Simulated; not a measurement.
Write the native input for the program that does the following.

| Property | Result |
| --- | --- |
| Task | relaxation of cell and atoms |
| Functional | PBEsol |
| Potentials or basis | built-in PAW |
| Cutoff | 420 eV (not typed: the program's choice for these potentials) |
| k mesh | 7 × 7 × 7 |
| Occupations | fermi-dirac, width 0.05 eV |
| Spin | no spin polarisation |
| Target pressure (GPa) | 0 |

BiTe3:

```
CELL_PARAMETERS angstrom
2.15840 1.24615 8.29153
-2.15840 1.24615 8.29153
0.00000 -2.49230 8.29153
ATOMIC_POSITIONS crystal
Bi 0.60743 0.60743 0.60743
Te 0.19482 0.19482 0.19482
Te 0.02272 0.02272 0.02272
Te 0.77652 0.77652 0.77652
```

The cell comes from a database or a generator and needn't be the stable form of this composition.

The input as run:

input.yaml

```yaml
crystal:
  lattice:
    - [2.1583991894, 1.246152353, 8.2915284248]
    - [-2.1583991894, 1.246152353, 8.2915284248]
    - [0.0, -2.492304706, 8.2915284248]
  atoms:
    - { symbol: Bi, position: [0.607435, 0.607435, 0.607435] }
    - { symbol: Te, position: [0.19482, 0.19482, 0.19482] }
    - { symbol: Te, position: [0.022723, 0.022723, 0.022723] }
    - { symbol: Te, position: [0.776523, 0.776523, 0.776523] }
hamiltonian:
  xc: pbesol
  pseudopotentials: { kind: paw }
kpoints:
  mp_grid: { grid: [7, 7, 7] }
scf:
  occupations: { method: fermi_dirac, width: 0.05 }
output:
  forces: true
  stress: true
  eigenvalues: true
relax:
  f_tol: 0.01
  max_steps: 40
  cell: { stress_tol: 0.05 }
```

Potentials or basis: built-in PAW.

The run is started by

```console
$ dft run input.yaml --threads 2 --pin off --max-ram 5632MiB --backend cpu --events-out ev --progress --plain --runs-dir out
```

Results of the run:

```
Relaxed volume                         : 31.52 Å³/atom
Relaxed cell                           : a = 8.627 Å, b = 8.627 Å, c = 8.627 Å, α = 28.13°, β = 28.13°, γ = 28.13°
Space group after relaxing (to 0.05 Å) : R3m (No. 160)
Energy gained by relaxing              : 14.9 meV/atom
Ionic steps                            : 7
Pressure after relaxing                : 0.0 GPa
Largest force after relaxing           : 0.004 eV/Å
Band gap on the k mesh                 : none (metal or under the smearing width)
```

Caveat: the plane-wave basis is chosen anew once the cell has moved, so the energies of steps on either side of that aren't comparable; spin-orbit coupling is left out, which moves the levels of the heavy elements; the PAW data sets come from PBE, with cores solved anew for the run's functional, which leaves a small shift of forces and pressure.

Wall time 82 s on 2 threads of Intel(R) Xeon(R) Platinum 8375C CPU @ 2.90GHz (Ice Lake), with other jobs on the host, peak memory 0.54 GiB.
